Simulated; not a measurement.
Level of theory: DFT PBE, scalar-relativistic, plane waves, PAW. Settings: cutoff 420 eV, Γ-centred meshes spaced at most about 0.3 Å⁻¹, and about 0.25 Å⁻¹ or finer for metals (2π included), Gaussian smearing. No spin polarisation.

All energies are static (0 K, no zero-point motion).

Compare these two cells of HfB2, each relaxed at this level.

1.

```xyz
3
Lattice="1.5651 0.9036 3.8723 -1.5651 0.9036 3.8723 0.0000 -1.8072 3.8723" Properties=species:S:1:pos:R:3 pbc="T T T"
Hf    0.0000    0.0000   11.4693
B     0.0000    0.0000    2.1382
B     0.0000    0.0000    5.7545
```

2.

```xyz
6
Lattice="3.0789 0.0000 0.0000 0.0000 5.0499 0.0000 0.0000 0.0000 4.5267" Properties=species:S:1:pos:R:3 pbc="T T T"
Hf    0.0000    0.0000    3.9882
Hf    1.5394    2.5249    0.5385
B     0.0000    4.1200    1.8096
B     0.0000    0.9299    1.8096
B     1.5394    1.5950    2.7171
B     1.5394    3.4549    2.7171
```

Question: Which is lower in energy, and by how much?

Answer: Cell 1 is lower, by 0.35 eV/atom. Cell 1 has space group R3m (No. 160), 11.0 Å³/atom and no gap on its mesh; cell 2 has space group Pmmn (No. 59), 11.7 Å³/atom and no gap. Counting B atoms around Hf (those within 1.25 times the shortest such distance or 1.15 times the sum of covalent radii), cell 1 has Hf 10 and cell 2 has Hf 8. Cell 1 and cell 2 both hold B–B nets. The denser one is the lower, and pressure would at first widen the difference. In cell 1, around Hf lie 4 B at 2.29–2.40 Å, 6 B at 2.58–2.72 Å and 6 Hf at 3.13 Å; B on its first site has 3 B at 1.83 Å and 4 Hf at 2.29–2.40 Å; B on its second site is surrounded by 3 B at 1.83 Å and 6 Hf at 2.58–2.72 Å. In cell 2, Hf is surrounded by 2 B at 2.37 Å, 6 B at 2.53–2.56 Å and 6 Hf at 3.08–3.15 Å; B is surrounded by 3 B at 1.86–1.91 Å, 1 Hf at 2.37 Å and 3 Hf at 2.53–2.56 Å. Both come from invented guesses. The lowest form computed isn't among them: it has the AlB2 type, space group P6/mmm (No. 191), 10.0 Å³/atom, is reached from a cell as deposited in COD and lies 0.52 eV/atom below the best shown.

These runs have no spin–orbit coupling, which can matter for Hf. Cells relaxed within their symmetry can be saddle points. Some types were kept out of the candidates beforehand, so the set may lack a known form.

The ordering follows how well each cell keeps a flat boron net with hafnium centred over its hexagons, the arrangement of the AlB2 type. Hafnium donates electrons to boron, which favours a graphite-like net with in-plane σ bonds and a delocalised π system that mixes with Hf 5d states.

Cell 1 keeps a nearly flat net, with B–B at 1.83 Å, but its layers are shifted so that Hf faces a hexagon on one side and sits directly over a boron atom on the other. This uneven contact probably accounts for much of the 0.52 eV/atom it loses to the AlB2 type. Cell 2 has the strongly corrugated net of OsB2, with longer B–B bonds and fewer close Hf–B contacts. Such puckering suits later transition metals, whose extra electrons would fill antibonding states of a flat net; hafnium has no such surplus.

The AlB2 type as lowest form agrees with the known structure of HfB2. The energies alone don't separate the cost of puckering from that of altered Hf–B contact.
